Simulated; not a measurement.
# SiO₂: how the plane-wave cutoff moves the results

Method: DFT PBE, scalar-relativistic, plane waves, PAW.

```cif
data_structure
_symmetry_space_group_name_H-M 'P 1'
_symmetry_Int_Tables_number 1
_cell_length_a 5.2839
_cell_length_b 5.2839
_cell_length_c 5.2839
_cell_angle_alpha 97.596
_cell_angle_beta 97.596
_cell_angle_gamma 97.596
_cell_volume 143.26
loop_
_atom_site_label
_atom_site_type_symbol
_atom_site_fract_x
_atom_site_fract_y
_atom_site_fract_z
_atom_site_occupancy
Si1 Si 0.71567 0.28433 0.50000 1
Si2 Si 0.50000 0.71567 0.28433 1
Si3 Si 0.28433 0.50000 0.71567 1
O1 O 0.30949 0.69051 0.50000 1
O2 O 0.50000 0.30949 0.69051 1
O3 O 0.69051 0.50000 0.30949 1
O4 O 0.00000 0.33352 0.66648 1
O5 O 0.66648 0.00000 0.33352 1
O6 O 0.33352 0.66648 0.00000 1
```

```
Γ-centred k-mesh               : 6×6×6
occupation rule                : Gaussian smearing, 0.02 eV
spin treatment                 : unpolarised
valence charge of the PAW sets : Si 4, O 6
```

The atoms are held and the plane-wave cutoff is swept. Energies are extrapolated to zero smearing and count from the reference run, 850 eV. The cell isn't necessarily relaxed at this level. Pressure is positive in compression and holds a correction for the finite cutoff (Pulay stress).

Times are rough; the reference took 20 s on 2 threads of Intel(R) Xeon(R) Platinum 8259CL CPU @ 2.50GHz (Skylake/Cascade Lake), with other jobs on the host, peak memory 0.73 GiB.

(1) Tried: 150, 200, 250, 300, 350, 380, 420, 460, 520, 600, 700, 850 eV. From which plane-wave cutoff on does the energy per atom stay within 100, 10 and 1 meV of the reference?

Answers

(1) 350 for 100 meV, 420 for 10 meV, 520 for 1 meV. The reference itself isn't shown to be converged. At 420 eV, where the energy is within 10 meV, force components already agree to within 0.001 eV/Å, where the largest force is 0.420 eV/Å.

```csv
cutoff (eV),ΔE (meV/atom),P (GPa),largest change of a force component (eV/Å),gap on mesh (eV),plane waves at Γ,wall time (s)
150,13208,-9.77,1.115,4.107,599,3.7
200,4573,7.17,0.561,5.136,901,4.2
250,1269,6.36,0.347,5.597,1261,6
300,309,3.94,0.008,5.666,1717,5.7
350,63.5,4.00,0.010,5.708,2125,6.3
380,21.4,4.06,0.002,5.717,2403,7.9
420,4.40,4.06,0.001,5.719,2799,14
460,1.31,4.07,0.001,5.720,3189,10
520,1.00,4.07,0.001,5.720,3861,12
600,0.50,4.07,0.001,5.720,4793,14
700,0.25,4.06,0.000,5.720,6041,16
850,0.00,4.06,0.000,5.720,8095,20
```

This form isn't the usual stable structure of the compound.